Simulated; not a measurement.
**SrC2: strain energy, fitted**

SrC2, I4/mmm, a = 4.123 Å, c = 6.806 Å. The structure is a COD entry; whether it is the stable form wasn't checked. The program: PBE, PAW, 420 eV, Γ-centred 8×8×4 mesh on 6 atoms, Gaussian smearing 0.02 eV; no spin polarisation. Series: uniaxial strain along a, with b, c and atoms relaxed; x is the strain in per cent. y is the free energy over the unstrained cell, V0 = 19.284 Å³/atom.

| x (%) | y (meV/atom) |
| --- | --- |
| -6.0 | 17.01 |
| -4.0 | 7.37 |
| -2.0 | 1.80 |
| 0.0 | 0.00 |
| 2.0 | 1.70 |
| 4.0 | 6.63 |
| 6.0 | ? |

Problem. Fit y = c2 x² + c3 x³ to the other rows, turn c2 into a modulus, and predict the missing energy.

Solution. Least squares on the rows shown. y = 0.43757 x² − 0.0058165 x³. In eV per unit strain² c2 is 4.376; this is Young's modulus along the axis (E = ½ Y V0 ε²): 2 × 4.376 × 160.2 / (19.284) = 73 GPa. At x = 6.0 the fit asked for gives 14.50 meV/atom. The run gave 14.53 meV/atom, so the fit is 0.03 meV/atom too low, a small miss on the scale of the series.

Timing: 14 of the runs behind this (inputs of 6 atoms) took 5.6 to 88 s of wall time each (median 30 s), on one thread (processor not recorded). Of these: PBE single point, 5.6 s; PBE cell relaxation (6 runs), 56 to 88 s each. The times give a sense of scale, and aren't a controlled comparison. The program was a development build.
